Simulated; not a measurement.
# Relaxing PtSeS

Level of theory: DFT PBE, scalar-relativistic, plane waves, PAW. (420 eV cutoff, 9×9×4 k-mesh, Gaussian smearing of 0.02 eV, no spin polarisation)

What was changed: shear of c along a, cell held, atoms relaxed: +4.0 %.

Spin–orbit coupling is left out, which can shift energies with elements as heavy as these.

Input:

```yaml
crystal:
  lattice:
    - [3.6644000867, 0.0, 0.0]
    - [-1.8322000433, 3.1734635647, 0.0]
    - [0.2516733033, 0.0, 6.2918325822]
  atoms:
    - { symbol: Pt, position: [0.3329868768, 0.6666678418, 0.0069173597] }
    - { symbol: Se, position: [0.0105202144, -5.1124e-06, 0.7948903331] }
    - { symbol: S, position: [0.6564929088, 0.3333372707, 0.1981923074] }
basis:
  ecutwfc: 420
kpoints:
  mp_grid: { grid: [9, 9, 4] }
hamiltonian:
  xc: pbe
scf:
  occupations: { method: gaussian, width: 0.02 }
output:
  forces: true
  stress: true
  eigenvalues: true
relax:
  adjacent_minimum: "off"
  f_tol: 0.008
  max_steps: 40
```

F is the free energy.

Steps:

```json
{"step": "1", "F − F(1) (eV)": "0.0000", "largest force component (eV/Å)": "0.123"}
{"step": "2", "F − F(1) (eV)": "-0.0014", "largest force component (eV/Å)": "0.042"}
{"step": "3", "F − F(1) (eV)": "-0.0014", "largest force component (eV/Å)": "0.003"}
{"step": "4", "F − F(1) (eV)": "-0.0014", "largest force component (eV/Å)": "0.003"}
```

Relaxed structure:

```yaml
crystal:
  lattice:
    - [3.66440, 0.00000, 0.00000]
    - [-1.83220, 3.17346, 0.00000]
    - [0.25167, 0.00000, 6.29183]
  atoms:
    - { symbol: Pt, position: [0.33290, 0.66667, 0.00692] }
    - { symbol: Se, position: [0.01402, 0.99999, 0.79488] }
    - { symbol: S, position: [0.65307, 0.33334, 0.19820] }
```

The structure is triclinic, space group P1 (No. 1). Conventional cell: a = 3.664 Å, b = 3.664 Å, c = 6.297 Å, α = 88.85°, β = 87.71°, γ = 60.00°. Pt (site symmetry 1) is surrounded by 3 S at 2.43 Å and 3 Se at 2.50 Å. Se (site symmetry 1) has 3 Pt at 2.50 Å as nearest neighbours. Around S (site symmetry 1) lie 3 Pt at 2.43 Å.

The run converged. The run took of the order of 70 core-seconds.